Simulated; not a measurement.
## Ta2Co: competing structures

These are results of DFT PBE, scalar-relativistic, plane waves, PAW, not measurements. All cells share a 420 eV cutoff and Γ-centred k meshes spaced at most 0.3 Å⁻¹ (0.19 for metals, 2π included).

Temperature and zero-point effects are left out. The comparison covers the computed candidates alone. The k mesh leaves about 4 meV/atom of noise in metals. Spin–orbit coupling is left out. Magnetic atoms first started from parallel or listed moments, and other orders weren't tried. A dash marks a run without spin. The functional can misorder magnetic and non-magnetic phases.

| # | started from | space group | atoms | V (Å³/atom) | ΔE (meV/atom) | gap on mesh (eV) | net m per atom / largest site m (μB) |
| --- | --- | --- | --- | --- | --- | --- | --- |
| 1 | database cell | I4/mcm (No. 140) | 6 | 15.6 | 0 | 0.00 | - |
| 2 | MoSi2 (C11b) type | I4/mmm (No. 139) | 3 | 15.9 | 207 | 0.00 | 0.47 / 1.25 |
| 3 | sites of a reported ZnCl2 cell, changed | P4_2/nmc (No. 137) | 6 | 16.9 | 693 | 0.00 | - |

The lowest structure: Space group I4/mcm (No. 140), tetragonal, a = 6.127 Å, c = 4.979 Å. Ta has 4 Co at 2.61 Å, 3 Ta at 2.79–2.93 Å and 8 Ta at 3.18–3.25 Å; around Co lie 2 Co at 2.49 Å and 8 Ta at 2.61 Å. Its energy against the elements is -0.26 eV/atom. The zero of energy is the lowest elemental structures computed at the same level; no fitted shifts are applied.

Space group I4/mcm (No. 140). a = 6.127 Å, b = 6.127 Å, c = 4.979 Å, α = 90.00°, β = 90.00°, γ = 90.00°
```
atom  site  symmetry       x       y       z
  Ta    8h      m.2m  0.1611  0.6611  0.5000
  Co    4a       422  0.0000  0.0000  0.7500
```

The second: Space group I4/mmm (No. 139), tetragonal, a = 3.145 Å, c = 9.662 Å. Around Ta lie 4 Co at 2.69 Å, 4 Ta at 2.86 Å, 5 Ta at 3.03–3.14 Å and 1 Co at 3.31 Å; Co has 8 Ta at 2.69 Å, 4 Co at 3.14 Å and 2 Ta at 3.31 Å.

Run times: 8 of the runs behind this took 5.4 s to 7.5 min of wall time each (median 2 min), on 1 to 4 threads of Arm Neoverse V1 or Intel Xeon Platinum 8488C (Sapphire Rapids), where recorded. Launch command of the longest: `dft run input.yaml --threads 1 --pin off --max-ram 2560MiB --backend cpu --events-out ev --progress --plain --runs-dir out`. Some hosts were shared, and the program was a development build.
